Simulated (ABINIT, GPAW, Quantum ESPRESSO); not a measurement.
# CuF2: 3 runs at one level of theory

```xyz
3
Lattice="3.7470 0.0000 0.0000 0.0000 3.7470 0.0000 0.0000 0.0000 3.6073" Properties=species:S:1:pos:R:3 pbc="T T T"
Cu   -0.0174   -0.0698    0.0210
F    -0.0063    1.8676   -0.0461
F     1.8656   -0.0845    0.0014
```

The cell comes from a database or a generator and needn't be the stable form of this composition.

Atoms were shifted at random by some hundredths of an Å from the given cell, which wasn't relaxed again for these runs.

Alike in all runs: task single point; functional PBEsol; k mesh 7 × 7 × 7; occupations fermi-dirac, width 0.05 eV; no spin polarisation; no spin-orbit coupling. Pressure is positive in compression and, in plane waves, holds the error of the finite cutoff.

```csv
program and potentials,plane-wave cutoff (eV),notes,pressure (GPa),largest force (eV/Å),energy over the undisturbed cell (meV/atom)
"GPAW, PAW data sets generated for this functional",800,8.33 valence electrons an atom on average; this data set often lies off other programs,-2.32,1.312,14.95
"ABINIT, PseudoDojo NC SR PBEsol v0.4.1 standard",1252,11 valence electrons an atom on average,-2.71,1.154,-
"Quantum ESPRESSO, GBRV 1.5 PBEsol",762,11 valence electrons an atom on average,?,?,?
```

Task: Estimate from the other rows what the run with Quantum ESPRESSO, GBRV 1.5 PBEsol gave.

Result: Pressure -2.46 GPa; largest force 1.190 eV/Å; energy over the undisturbed cell 13.88 meV/atom. The other rows, which needn't bracket it: pressure -2.71 to -2.32; largest force 1.154 to 1.312; energy over the undisturbed cell 14.95.

Wall times with 3 atoms in the input: PBEsol single point in Quantum ESPRESSO, 25 s on 2 MPI ranks of AMD EPYC 9R45 (Zen 5). The hosts were shared with other jobs, which can slow a run. Quantum ESPRESSO was version 7.5.
